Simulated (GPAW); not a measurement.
# TiSi (Amm2) in GPAW: further runs

The runs below take TiSi through band structure, equation of state, with PBEsol, LDA.

Program: GPAW 26.7.0. These are calculated values, not measurements. Logs are shortened: lines on timing, memory, paths and dates and some standing lists are left out, and cuts for length are marked. The log counts tension as positive stress, the text compression.

## 1. Starting point

The structure is orthorhombic, space group Amm2 (No. 38). The conventional cell has a = 3.799 Å, b = 3.613 Å, c = 4.279 Å, α = 90.00°, β = 90.00°, γ = 90.00°. Ti (site symmetry mm2) is surrounded by 8 Si at 2.62 to 2.90 Å and 4 Ti at 2.80 Å. Si (site symmetry mm2) is surrounded by 8 Ti at 2.62 to 2.90 Å and 4 Si at 2.80 Å.

The cell comes from a database or a generator and needn't be the stable form of this composition.

## 2. Band structure, PBEsol

run.py

```python
from ase import Atoms
from ase.dft.bandgap import bandgap
from ase.io import write
from ase.units import GPa
from gpaw import GPAW, PW, setup_paths

setup_paths.insert(0, '.')

atoms = Atoms(['Ti', 'Si'],
              cell=[[3.798949, 0.0, 0.0],
                    [0.0, 1.806697, 2.139481],
                    [0.0, -1.806697, 2.139481]],
              scaled_positions=[[0.0, 0.044836, 0.044836],
                                [0.5, 0.556664, 0.556664]],
              pbc=True)

calc = GPAW(mode=PW(600),
            xc='PBEsol',
            kpts={'size': (6, 8, 8), 'gamma': True},
            occupations={'name': 'fermi-dirac', 'width': 0.05},
            nbands=18,
            convergence={'density': 1e-05, 'energy': 1e-05},
            maxiter=150,
            txt='gpaw.txt')
atoms.calc = calc
energy = atoms.get_potential_energy()
forces = atoms.get_forces()
stress = atoms.get_stress()
calc.write('gs.gpw')
write('result.traj', atoms)
print(f'Energy: {energy:.6f} eV')
print('Forces (eV/A):')
print(forces.round(4))
print('Stress (GPa):', (stress / GPa).round(3))
print('Fermi level:', round(calc.get_fermi_level(), 4), 'eV')
print(f'Gap: {bandgap(calc)[0]:.4f} eV, direct: {bandgap(calc, direct=True)[0]:.4f} eV')

path = atoms.cell.bandpath('GXSRAZGYX1A1TY,ZT', npoints=60, eps=1e-4)
bs_calc = calc.fixed_density(kpts=path, symmetry='off', nbands=27,
                             convergence={'bands': 'CBM+6.0', 'eigenstates': 1e-6}, txt='bands.txt')
bs = bs_calc.band_structure()
bs.write('bs.json')
print(f'Gap on the path: {bandgap(bs_calc)[0]:.4f} eV')
```

Potentials or basis: PAW data sets generated in the run's folder for this functional, pw.

Run with:

```bash
gpaw-setup -f PBEsol Si Ti
OMP_NUM_THREADS=1 python run.py
```

gpaw.txt:

```text
__  _  _
 | _ |_)|_||  |
 |__||  | ||/\| - 26.7.0

Input parameters:
  mode=PW(ecut=600.0),
  convergence={'density': 1e-05, 'energy': 1e-05},
  kpts=MonkhorstPack(size=(6, 8, 8), gamma=True),
  maxiter=150,
  nbands=18,
  occupations=Occupations(name='fermi-dirac', width=0.05),
  xc=XC(name='PBEsol')

Diagonalizing LCAO Hamiltonian
Converting LCAO to pw mode

           Si

       Ti

Atoms  # Å, Bohr magnetons
|   | symbol |        x |         y |        z |    initial magnetic moments |
|---|--------|----------|-----------|----------|-----------------------------|
| 0 |     Ti | 0.000000 | -0.000000 | 0.191852 | ( 0.0000,  0.0000,  0.0000) |
| 1 |     Si | 1.899474 |  0.000000 | 2.381944 | ( 0.0000,  0.0000,  0.0000) |

Unit cell  # Å
| periodic |        x |         y |        z |  lengths |    angles |
|----------|----------|-----------|----------|----------|-----------|
|      yes | 3.798949 |  0.000000 | 0.000000 | 3.798949 | 80.359223 |
|      yes | 0.000000 |  1.806697 | 2.139481 | 2.800274 | 90.000000 |
|      yes | 0.000000 | -1.806697 | 2.139481 | 2.800274 | 90.000000 |

Number of symmetries: 4
Symmetry operations  # r_c * U_cc + t_c -> r_c
|   | kind |            matrix            |
|---|------|------------------------------|
| 0 |  E   |  1, 0, 0,  0, 1, 0,  0, 0, 1 |
| 1 |  σ   |  1, 0, 0,  0, 0, 1,  0, 1, 0 |
| 2 |  σ   | -1, 0, 0,  0, 1, 0,  0, 0, 1 |
| 3 |  C2  | -1, 0, 0,  0, 0, 1,  0, 1, 0 |

BZ-sampling:
  Number of BZ points: 384
  Number of IBZ points: 84

  Monkhorst-Pack size: [6, 8, 8]
  Monkhorst-Pack shift: [0.08333333333333333, 0.0625, 0.0625]

K-points  # in reciprocal-cell coordinates
|     |                                coordinates |     weight |
|-----|--------------------------------------------|------------|
|   0 | (  0.00000000,   0.00000000,   0.00000000) | 0.00260417 |
|   1 | (  0.00000000,   0.12500000,  -0.12500000) | 0.00520833 |
|   2 | (  0.00000000,   0.12500000,   0.00000000) | 0.01041667 |
|   3 | (  0.00000000,   0.12500000,   0.12500000) | 0.00520833 |
|   4 | (  0.00000000,   0.25000000,  -0.25000000) | 0.00520833 |
|   5 | (  0.00000000,   0.25000000,  -0.12500000) | 0.01041667 |
|   6 | (  0.00000000,   0.25000000,   0.00000000) | 0.01041667 |
|   7 | (  0.00000000,   0.25000000,   0.12500000) | 0.01041667 |
|   8 | (  0.00000000,   0.25000000,   0.25000000) | 0.00520833 |
|   9 | (  0.00000000,   0.37500000,  -0.37500000) | 0.00520833 |
| ... |                                            |            |
|  83 | (  0.50000000,   0.50000000,   0.50000000) | 0.00260417 |

Plane wave coefficients: 1005
Cutoff: 600.0 eV

Spin-components: 1 (collinear spins)
Bands:           18
Projectors:      11
Spin-degeneracy: 2
Datatype:        complex128

Parallelization:
  kpt:    1
  domain: 1
  band:   1

Density:
  Valence electrons: 16.0
  Components: 1
  Grid points: [24 16 16]
  Charge: 0.0  # |e|

Potential:
  Grid points: [24 16 16]

species:
  Ti:
    name:    Titanium
    Z:       22.0
    valence: 12
    core:    10
    charge:  0.0  # [|e|]
    compensation charges:
      type: gauss
      rc: 0.38  # [Å]
      lmax: 2
    cutoffs:
      filter: 2.23  # [Å]
      core: 1.02  # [Å]
    projectors
    | kind |    occ | energy [eV] | rcut [Å] |
    |------|--------|-------------|----------|
    |   3s |  2.000 |     -62.441 |    1.270 |
    |   4s |  2.000 |      -4.477 |    1.270 |
    |   3p |  6.000 |     -38.776 |    1.058 |
    |   4p |  0.000 |      -1.449 |    1.058 |
    |   3d |  2.000 |      -4.275 |    1.058 |
    |    d |        |      22.937 |    1.058 |

    Using partial waves for Ti as LCAO basis

  Si:
    name:    Silicon
    Z:       14.0
    valence: 4
    core:    10
    charge:  0.0  # [|e|]
    compensation charges:
      type: gauss
      rc: 0.33  # [Å]
      lmax: 2
    cutoffs:
      filter: 1.86  # [Å]
      core: 2.06  # [Å]
    projectors
    | kind |    occ | energy [eV] | rcut [Å] |
    |------|--------|-------------|----------|
    |   3s |  2.000 |     -10.768 |    1.058 |
    |   3p |  2.000 |      -4.057 |    1.058 |
    |    s |        |      16.444 |    1.058 |
    |    p |        |      23.155 |    1.058 |
    |    d |        |       0.000 |    1.058 |

    Using partial waves for Si as LCAO basis

Reference energy: -31069.444358  # eV

eigensolver:
  PPCG
  Converge bands: occupied
  niter=2

density mixing:
  MSR1-Mixer
  Pratt-step length: 0.05
  Maximum mixing coefficient: 0.75
  Old densities: 10
  SVD Regularization: 0.005
  Good broyden scale: 1.0
  Trust region scale: 1.0
  Backstep threshold: 4.0
  History deletion threshold: 6.0
  Fourier metric: weight=20.0, sigma=0.015

occupation numbers:
  Fermi-Dirac:
    width: 0.0500  # eV

poisson solver:
  ecut: 4800.0  # eV

xc functional:
  name: PBEsol with 2 nearest neighbor stencil

convergence criteria:
- Maximum integral of absolute [dens]ity change: 1e-05 electrons / valence electron
- Maximum [total energy] change in last 3 cyles: 1e-05 eV / valence electron
- Maximum integral of absolute [eigenst]ate change: 4e-08 eV^2 / valence electron
maximum number of iterations: 150

SCF iterations
|iter     | |      energy | eigst |  dens |
|---------|-|-------------|-------|-------|
|iter:   1| |  -14.282554 | +0.21 |       |
|iter:   2| |  -14.246307 | -2.73 | -1.22 |
|iter:   3| |  -14.113315 | -1.89 | -1.26 |
|iter:   4| |  -14.117052 | -3.03 | -1.83 |
|iter:   5| |  -14.116477 | -3.52 | -2.19 |
|iter:   6| |  -14.116337 | -4.15 | -2.38 |
|iter:   7| |  -14.116342c| -6.03 | -3.48 |
|iter:   8| |  -14.116342c| -7.25 | -3.98 |
|iter:   9| |  -14.116342c| -7.54c| -4.68 |
|iter:  10| |  -14.116342c| -8.52c| -5.77c|

Converged in 10 steps
Energy contributions relative to reference atoms: (reference = -31069.444358)

Energy contributions:
  Kinetic:          11.124881
  Coulomb:          -9.051716
  Zero:             -0.030013
  External:          0.000000
  Xc:              -16.153375
  Entropy:          -0.012239
  Spinorbit:         0.000000
  ----------------------------
  Free energy:     -14.122462
  Extrapolated:    -14.116342

dipole moment: (-12.094868, -0.000000, -10.990002)  # |e|*Ang

Fermi level: 9.691
Eigenvalues  # (at kpt = [0.000, 0.000, 0.000])
| band index |      eig [eV] | occ [0-2] |
|------------|---------------|-----------|
|          0 |       -46.754 |     2.000 |
|          1 |       -23.285 |     2.000 |
|          2 |       -22.867 |     2.000 |
|          3 |       -22.768 |     2.000 |
|          4 |        -1.954 |     2.000 |
|          5 |         7.316 |     2.000 |
[... 8 lines left out ...]
|         14 |        18.234 |     0.000 |
|         15 |        22.114 |     0.000 |
|        ... |               |           |
|         17 |        26.749 |     0.000 |

No gap
No difference between direct/indirect transitions

Forces  # eV/Ang
|       x |       y |        z |
|---------|---------|----------|
| 0.00000 | 0.00000 |  0.03292 |  # Ti   0
| 0.00000 | 0.00000 | -0.03288 |  # Si   1

Stress tensor  # eV/Ang^3
|        x |        y |        z |
|----------|----------|----------|
| 0.020536 | 0.000000 | 0.000000 |
| 0.000000 | 0.017978 | 0.000000 |
| 0.000000 | 0.000000 | 0.038112 |

# Writing to gs.gpw (mode='')
```

Wall time 29 s (1 thread of Arm Neoverse V2, shared host); peak memory 0.22 GiB.

What came out:

* Free energy: -14.1225 eV
* Pressure: -4.1 GPa
* Largest force: 0.033 eV/Å
* Band gap along the path: none (metal or under the smearing width)

Forces in eV/Å, atoms in the order of the input:
```
Ti   0.000  0.000  0.033
Si   0.000  0.000 -0.033
```

Levels at the corners of the path, in eV from the Fermi level:
```csv
point,band 6,band 7,band 8,band 9,band 10,band 11
Γ,-2.37,-1.59,-1.06,1.65,2.35,2.82
X,-3.65,-2.87,-0.77,-0.67,-0.06,3.45
S,-6.27,-2.80,-0.86,1.71,2.30,4.25
R,-4.73,-2.58,-1.71,1.41,1.79,1.87
A,-4.63,-3.62,-1.92,1.86,2.08,2.61
Z,-6.44,-0.75,0.58,0.61,1.72,2.91
Γ,-2.37,-1.59,-1.06,1.65,2.35,2.82
Y,-3.80,-1.35,-1.29,-0.86,-0.24,2.93
X1,-3.65,-2.87,-0.77,-0.67,-0.06,3.45
A1,-4.63,-3.62,-1.92,1.86,2.08,2.61
T,-3.78,-3.24,-3.18,2.13,2.46,2.76
Y,-3.80,-1.35,-1.29,-0.86,-0.24,2.93
Z,-6.44,-0.75,0.58,0.61,1.72,2.91
T,-3.78,-3.24,-3.18,2.13,2.46,2.76
```

## 3. Band structure, LDA

run.py: that of step 2 with these lines changed.

```diff
@@ -4,5 +4,3 @@
 from ase.units import GPa
-from gpaw import GPAW, PW, setup_paths
-
-setup_paths.insert(0, '.')
+from gpaw import GPAW, PW
 
@@ -17,3 +15,3 @@
 calc = GPAW(mode=PW(600),
-            xc='PBEsol',
+            xc='LDA',
             kpts={'size': (6, 8, 8), 'gamma': True},
```

Potentials or basis: the program's PAW data sets (release 1.2.1) made for this functional, pw.

Run with:

```bash
OMP_NUM_THREADS=1 python run.py
```

Run time: 28 s. Hardware: 1 thread of Arm Neoverse V2, shared host; peak memory 0.22 GiB.

Results (log left out):

```
Free energy             : -14.6026 eV
Pressure                : -7.6 GPa
Largest force           : 0.025 eV/Å
Band gap along the path : none (metal or under the smearing width)
```

Forces in eV/Å, atoms in the order of the input:
```
Ti   0.000  0.000  0.025
Si   0.000  0.000 -0.025
```

Stress tensor (GPa, compression positive):
```
-7.07  0.00  0.00
 0.00 -6.64  0.00
 0.00  0.00 -9.21
```

Levels at the corners of the path, in eV from the Fermi level:
| point | band 4 | band 5 | band 6 | band 7 | band 8 | band 9 | band 10 | band 11 | band 12 | band 13 |
| --- | --- | --- | --- | --- | --- | --- | --- | --- | --- | --- |
| Γ | -32.32 | -11.59 | -2.35 | -1.54 | -1.06 | 1.61 | 2.29 | 2.76 | 5.11 | 5.97 |
| X | -32.72 | -5.88 | -3.59 | -2.82 | -0.79 | -0.68 | -0.07 | 3.38 | 3.77 | 3.94 |
| S | -32.34 | -7.54 | -6.21 | -2.79 | -0.87 | 1.66 | 2.25 | 4.22 | 4.89 | 5.35 |
| R | -32.34 | -7.84 | -4.66 | -2.51 | -1.69 | 1.38 | 1.75 | 1.81 | 3.29 | 5.82 |
| A | -32.74 | -4.80 | -4.60 | -3.60 | -1.92 | 1.90 | 2.04 | 2.64 | 4.09 | 4.36 |
| Z | -32.32 | -10.23 | -6.37 | -0.77 | 0.55 | 0.58 | 1.68 | 2.85 | 7.09 | 7.89 |
| Γ | -32.32 | -11.59 | -2.35 | -1.54 | -1.06 | 1.61 | 2.29 | 2.76 | 5.11 | 5.97 |
| Y | -32.71 | -5.82 | -3.74 | -1.31 | -1.27 | -0.87 | -0.26 | 2.85 | 3.16 | 4.13 |
| X1 | -32.72 | -5.88 | -3.59 | -2.82 | -0.79 | -0.68 | -0.07 | 3.38 | 3.77 | 3.94 |
| A1 | -32.74 | -4.80 | -4.60 | -3.60 | -1.92 | 1.90 | 2.04 | 2.64 | 4.09 | 4.36 |
| T | -32.74 | -4.82 | -3.76 | -3.23 | -3.22 | 2.09 | 2.54 | 2.85 | 4.04 | 4.14 |
| Y | -32.71 | -5.82 | -3.74 | -1.31 | -1.27 | -0.87 | -0.26 | 2.85 | 3.16 | 4.13 |
| Z | -32.32 | -10.23 | -6.37 | -0.77 | 0.55 | 0.58 | 1.68 | 2.85 | 7.09 | 7.89 |
| T | -32.74 | -4.82 | -3.76 | -3.23 | -3.22 | 2.09 | 2.54 | 2.85 | 4.04 | 4.14 |

## 4. Equation of state, LDA

run.py

```python
from ase import Atoms
from ase.eos import EquationOfState
from ase.io import Trajectory
from ase.units import GPa
from gpaw import GPAW, PW

atoms = Atoms(['Ti', 'Si'],
              cell=[[3.798949, 0.0, 0.0],
                    [0.0, 1.806697, 2.139481],
                    [0.0, -1.806697, 2.139481]],
              scaled_positions=[[0.0, 0.044836, 0.044836],
                                [0.5, 0.556664, 0.556664]],
              pbc=True)

traj = Trajectory('eos.traj', 'w')
volumes, energies = [], []
for x in [0.94, 0.96, 0.98, 1.0, 1.02, 1.04, 1.06]:
    a = atoms.copy()
    a.set_cell(atoms.cell * x**(1 / 3), scale_atoms=True)
    calc = GPAW(mode=PW(600),
                xc='LDA',
                kpts={'size': (6, 8, 8), 'gamma': True},
                occupations={'name': 'fermi-dirac', 'width': 0.05},
                nbands=18,
                convergence={'density': 1e-05, 'energy': 1e-05},
                maxiter=150,
                txt=f'eos-{x:.2f}.txt')
    a.calc = calc
    energies.append(a.get_potential_energy(force_consistent=True))
    volumes.append(a.get_volume())
    p = -a.get_stress()[:3].mean() / GPa
    calc.write(f'eos-{x:.2f}.gpw')
    traj.write(a)
    print(f'{x:.2f} {volumes[-1]:10.4f} A^3 {energies[-1]:14.6f} eV {p:9.3f} GPa', flush=True)

v0, e0, B = EquationOfState(volumes, energies, eos='birchmurnaghan').fit()
print(f'V0 = {v0:.4f} A^3, E0 = {e0:.6f} eV, B0 = {B / GPa:.2f} GPa')
```

Potentials or basis: the program's PAW data sets (release 1.2.1) made for this functional, pw.

Run with:

```bash
OMP_NUM_THREADS=1 python run.py
```

The program printed:

```text
__  _  _
 | _ |_)|_||  |
 |__||  | ||/\| - 26.7.0

Input parameters:
  mode=PW(ecut=600.0),
  convergence={'density': 1e-05, 'energy': 1e-05},
  kpts=MonkhorstPack(size=(6, 8, 8), gamma=True),
  maxiter=150,
  nbands=18,
  occupations=Occupations(name='fermi-dirac', width=0.05),
  xc=XC(name='LDA')

Diagonalizing LCAO Hamiltonian
Converting LCAO to pw mode

           Si

       Ti

Atoms  # Å, Bohr magnetons
|   | symbol |        x |         y |        z |    initial magnetic moments |
|---|--------|----------|-----------|----------|-----------------------------|
| 0 |     Ti | 0.000000 | -0.000000 | 0.187935 | ( 0.0000,  0.0000,  0.0000) |
| 1 |     Si | 1.860699 |  0.000000 | 2.333319 | ( 0.0000,  0.0000,  0.0000) |

Unit cell  # Å
| periodic |        x |         y |        z |  lengths |    angles |
|----------|----------|-----------|----------|----------|-----------|
|      yes | 3.721398 |  0.000000 | 0.000000 | 3.721398 | 80.359223 |
|      yes | 0.000000 |  1.769815 | 2.095806 | 2.743109 | 90.000000 |
[... 149 lines left out ...]
|iter:   5| |  -14.629365 | -3.51 | -2.17 |
|iter:   6| |  -14.629547 | -4.22 | -2.43 |
|iter:   7| |  -14.629552 | -6.20 | -3.54 |
|iter:   8| |  -14.629553c| -7.43c| -4.06 |
|iter:   9| |  -14.629553c| -7.78c| -4.77 |
|iter:  10| |  -14.629553c| -8.86c| -5.81c|

Converged in 10 steps
Energy contributions relative to reference atoms: (reference = -31032.662242)

Energy contributions:
  Kinetic:          16.698387
  Coulomb:         -13.025234
  Zero:             -0.067456
  External:          0.000000
  Xc:              -18.229470
  Entropy:          -0.011560
  Spinorbit:         0.000000
  ----------------------------
  Free energy:     -14.635333
  Extrapolated:    -14.629553

dipole moment: (-11.853211, -0.000000, -10.788947)  # |e|*Ang

Fermi level: 10.271
Eigenvalues  # (at kpt = [0.000, 0.000, 0.000])
| band index |      eig [eV] | occ [0-2] |
|------------|---------------|-----------|
|          0 |       -45.704 |     2.000 |
|          1 |       -22.456 |     2.000 |
|          2 |       -21.983 |     2.000 |
|          3 |       -21.868 |     2.000 |
|          4 |        -1.685 |     2.000 |
|          5 |         7.746 |     2.000 |
[... 8 lines left out ...]
|         14 |        19.030 |     0.000 |
|         15 |        23.464 |     0.000 |
|        ... |               |           |
|         17 |        27.891 |     0.000 |

No gap
No difference between direct/indirect transitions

Stress tensor  # eV/Ang^3
|         x |         y |        z |
|-----------|-----------|----------|
| -0.018945 |  0.000000 | 0.000000 |
|  0.000000 | -0.016501 | 0.000000 |
|  0.000000 |  0.000000 | 0.016671 |

# Writing to eos-0.94.gpw (mode='')
```

eos-0.96.txt:

```text
SCF iterations
|iter     | |      energy | eigst |  dens |
|---------|-|-------------|-------|-------|
|iter:   1| |  -14.774833 | +0.26 |       |
|iter:   2| |  -14.744411 | -2.72 | -1.25 |
|iter:   3| |  -14.626702 | -1.93 | -1.29 |
|iter:   4| |  -14.630785 | -3.05 | -1.86 |
|iter:   5| |  -14.629107 | -3.50 | -2.17 |
|iter:   6| |  -14.629184 | -4.21 | -2.41 |
[... 41 lines left out ...]
|         15 |        22.922 |     0.000 |
|        ... |               |           |
|         17 |        27.466 |     0.000 |

No gap
No difference between direct/indirect transitions

Stress tensor  # eV/Ang^3
|        x |        y |        z |
|----------|----------|----------|
| 0.004324 | 0.000000 | 0.000000 |
| 0.000000 | 0.004761 | 0.000000 |
| 0.000000 | 0.000000 | 0.031283 |

# Writing to eos-0.96.gpw (mode='')
```

Run time: 2.3 min. Hardware: 1 thread of Arm Neoverse V2, shared host; peak memory 0.24 GiB.

What came out:

* Equilibrium volume: 13.95 Å³/atom
* Bulk modulus at fixed shape and positions: 152 GPa
* Pressure derivative of the bulk modulus: 3.8 (rough: it moves with the points fitted)

Energy against volume, from the lowest point:
```csv
volume (Å³/atom),energy (meV/atom)
13.803,0.00
14.097,0.13
14.391,5.71
14.684,16.37
14.978,31.63
15.272,50.94
15.566,73.96
```

Caveat: the cell was scaled at fixed shape and fractional positions, which overstates the stiffness of a crystal with free parameters, most of all of layers and chains.

## 5. For comparison

An earlier run on the cell as given: functional PBEsol; potentials or basis PAW data sets generated in the run's folder for this functional; cutoff 600 eV; basis pw; k mesh 7 × 10 × 10; occupations fermi-dirac, width 0.05 eV; no spin polarisation.

- Pressure: -4.3 GPa
- Largest force: 0.043 eV/Å
- Band gap on the k mesh: none (metal or under the smearing width)

## 6. The runs side by side

```tsv
task	level	potentials or basis	k mesh	band path	band points	pressure (GPa)	largest force (eV/Å)
band structure	PBEsol	PAW data sets generated in the run's folder for this functional, pw	6 × 8 × 8	GXSRAZGYX1A1TY,ZT	60	-4.1	0.03
band structure	LDA	the program's PAW data sets (release 1.2.1) made for this functional, pw	6 × 8 × 8	GXSRAZGYX1A1TY,ZT	60	-7.6	0.02
equation of state	LDA	the program's PAW data sets (release 1.2.1) made for this functional, pw	6 × 8 × 8	-	-	-	-
single point	PBEsol	PAW data sets generated in the run's folder for this functional, pw	7 × 10 × 10	-	-	-4.3	0.04
```

Alike in all rows: no spin polarisation; cell as given; cutoff (eV) 600; smearing fermi-dirac 0.05 eV.

Caveats: the cell was scaled at fixed shape and fractional positions, which overstates the stiffness of a crystal with free parameters, most of all of layers and chains (some runs).

Total energies depend on the potentials used, so only differences within one code and one set of settings carry meaning.
